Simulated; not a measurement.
Crystal: NbAl3.

```xyz
4
Lattice="-1.9170 1.9170 4.2925 1.9170 -1.9170 4.2925 1.9170 1.9170 -4.2925" Properties=species:S:1:pos:R:3 pbc="T T T"
Nb    0.0000    0.0000    0.0000
Al    1.9170    0.0000    2.1462
Al    0.0000    1.9170    2.1462
Al    0.0000    0.0000    4.2925
```

The cell comes from a database or a generator and needn't be the stable form of this composition.

```yaml
Program: an electronic-structure code
Task: single point
Functional: PBE
Potentials_or_basis: built-in PAW
Cutoff: "420 eV (not typed: the program's choice for these potentials)"
k_mesh: 10 × 10 × 10
Occupations: fermi-dirac, width 0.05 eV
Spin: no spin polarisation
```

On this cell: pressure 2.0 GPa; largest force under 0.003 eV/Å; band gap on the k mesh none (metal or under the smearing width).

The same run follows on a disturbed copy (atoms moved at random, drawn with an rms of 0.05 Å):

```
CELL_PARAMETERS angstrom
-1.91698 1.91698 4.29245
1.91698 -1.91698 4.29245
1.91698 1.91698 -4.29245
ATOMIC_POSITIONS crystal
Nb 0.01252 0.99349 0.00162
Al 0.26676 0.77860 0.54049
Al 0.74767 0.25350 0.50668
Al 0.52260 0.50509 0.01989
```

Q: What changes?

A: The energy (extrapolated to zero smearing) moves by +17.6 meV/atom; pressure 2.4 GPa; largest force 0.805 eV/Å; band gap on the k mesh none (metal or under the smearing width).

Forces in eV/Å, atoms in the order of the input:
```
Nb   0.717  0.176 -0.246
Al  -0.757 -0.273  0.028
Al   0.215  0.406  0.327
Al  -0.176 -0.309 -0.108
```

Stress tensor (GPa, compression positive):
```
 2.58  0.35  0.24
 0.35  2.19 -0.18
 0.24 -0.18  2.57
```

Run times: of two timed runs behind this (PBE single point; inputs of 4 atoms), the shorter took 2.5 s of wall time and the longer 16 s, on 2 threads of Intel Xeon Platinum 8375C (Ice Lake). Launch command: `dft run input.yaml --threads 2 --pin off --max-ram 5120MiB --backend cpu --events-out ev --progress --plain --runs-dir out`. The hosts were shared, and the program was a development build.
